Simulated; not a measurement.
# NbRu3: equation of state with PBE

NbRu3:

```xyz
4
Lattice="3.8851 0.0000 0.0000 0.0000 3.8851 0.0000 0.0000 0.0000 3.8851" Properties=species:S:1:pos:R:3 pbc="T T T"
Ru    1.9426    0.0000    1.9426
Ru    1.9426    1.9426    0.0000
Ru    0.0000    1.9426    1.9426
Nb    0.0000    0.0000    0.0000
```

The cell comes from a database or a generator and needn't be the stable form of this composition.

```yaml
Program: an electronic-structure code
Task: equation of state
Functional: PBE
Potentials_or_basis: built-in PAW
Cutoff: 420 eV
Density_cutoff: 1680 eV
k_mesh: 7 × 7 × 7
Occupations: fermi-dirac, width 0.05 eV
Spin: no spin polarisation
```

- Equilibrium volume: 14.76 Å³/atom
- Bulk modulus: 268 GPa
- Pressure derivative of the bulk modulus: 4.5

Energy against volume, from the lowest point:
```tsv
volume (Å³/atom)	energy (meV/atom)
13.781	60.98
14.074	28.48
14.367	8.59
14.661	0.00
14.954	1.53
15.247	12.14
15.540	30.84
```

All runs of the series together: 9.5 s on 2 threads of Arm Neoverse V1, on a shared host.
